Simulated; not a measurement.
MnAu:

```
Au Mn
1.0
     3.18872    0.00000    0.00000
     0.00000    3.18872    0.00000
     0.00000    0.00000    3.30986
Au Mn
1 1
Cartesian
  0.0000 0.0000 0.0000
  1.5944 1.5944 1.6549
```

The cell comes from a database or a generator and needn't be the stable form of this composition.

Alike in all runs: program unnamed; functional PBEsol; potentials or basis built-in PAW; cutoff 420 eV (not typed: the program's choice for these potentials); k mesh 8 × 8 × 8; occupations fermi-dirac, width 0.05 eV.

The same cell was started in several ways:

| start | free energy over the lowest (meV/atom) | net moment (μB) | site or absolute moments (μB) | gap |
| --- | --- | --- | --- | --- |
| collinear spin, random start of up to 3.63 μB | 0.0 | 4.11 | Au +0.08; Mn +3.93 | none (metal or under the smearing width) |
| collinear spin, ferromagnetic start of up to 5.5 μB | 0.0 | 4.11 | Au +0.08; Mn +3.93 | none (metal or under the smearing width) |
| no spin polarisation | 791.6 | - | - | none (metal or under the smearing width) |
| collinear spin, ferromagnetic start of up to 4 μB | 0.0 | 4.11 | Au +0.08; Mn +3.93 | none (metal or under the smearing width) |

Allowing spin polarisation gains 792 meV/atom. A still lower state may exist.

Run times: 4 timed runs behind this (PBEsol single point; inputs of 2 atoms) took 2.5 to 8.2 s of wall time each, on 2 threads of Intel Xeon Platinum 8375C (Ice Lake). Launch command: `dft run input.yaml --threads 2 --pin off --max-ram 5632MiB --backend cpu --events-out ev --progress --plain --runs-dir out`. The hosts were shared with other jobs. The program was a development build.
